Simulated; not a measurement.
## Calculated ³³S NMR of the central transition for MoS₂

Cell: a COD entry, taken as it stands.

```xyz
3
Lattice="1.5815 0.9131 6.1233 -1.5815 0.9131 6.1233 0.0000 -1.8262 6.1233" Properties=species:S:1:pos:R:3 pbc="T T T"
Mo    0.0000    0.0000    0.0000
S     0.0000    0.0000    4.6219
S     0.0000    0.0000    7.6254
```

Sites (sets of like atoms) are named by element and the number of their first atom in this list.

Method: Kohn–Sham DFT, PBE, plane waves and PAW, scalar-relativistic, collinear spin, 420 eV cutoff, Γ-centred 16×16×16 k-points, Fermi–Dirac smearing 0.02 eV. Start moments as typed (μB): 2 on each Mo, none on the rest.

³³S has I = 3/2 and Q = -69.40 mb (Pyykkö 2018); at 7.05 T its Larmor frequency is ν₀ = 23.1 MHz. Only the quadrupole interaction is simulated: positions count from each site's isotropic chemical shift, and shift anisotropy, dipolar and J coupling are left out.

(1) Give C_Q, η, the quadrupolar product P_Q = |C_Q|(1 + η²/3)^½, the second-order isotropic shift and the breadth of the pattern (static powder) for each S site.

Answers

(1) 

```csv
site,first shell,C_Q (MHz),η,P_Q (MHz),δ_QIS (ppm),breadth (kHz)
S2,3 Mo at 2.36 Å,10.7,0.00,10.7,-5399,649
S3,3 Mo at 2.36 Å,10.5,0.00,10.5,-5176,622
```

δ_QIS = −(ν_Q²/30ν₀²)[I(I+1) − 3/4](1 + η²/3) × 10⁶ ppm with ν_Q = 3|C_Q|/[2I(2I−1)]; it falls as 1/B₀² in ppm, and the breadth as 1/B₀ in kHz.

An axis of threefold or higher order runs through S2 and S3, so V_zz lies along it and η is zero.

With ν_Q/ν₀ up to 0.23, terms beyond second order are no longer negligible.

The calculated pressure of 9 GPa (PBE) comes largely from the unrelaxed atoms: it is 2.9 GPa once they are relaxed in the same cell. The largest force is 1.3 eV/Å, so the atoms aren't at the calculated equilibrium and relaxing them would move these values. Without spin–orbit coupling (the program notes it for Mo) the gradients can shift by some per cent, and by up to a factor of two, as the program warns. The start moments die out, and the run ends without spin.

Cost: of two timed runs behind this (inputs of 3 atoms), the shorter took 98 s of wall time and the longer 3.8 min, on one thread of Intel Xeon Platinum 8488C (Sapphire Rapids). Launch command: `dft run input.yaml --threads 1 --pin off --max-ram 3072MiB --backend cpu --events-out ev --progress --plain --runs-dir out`. The hosts were shared, so the times are rough. The program was a development build.
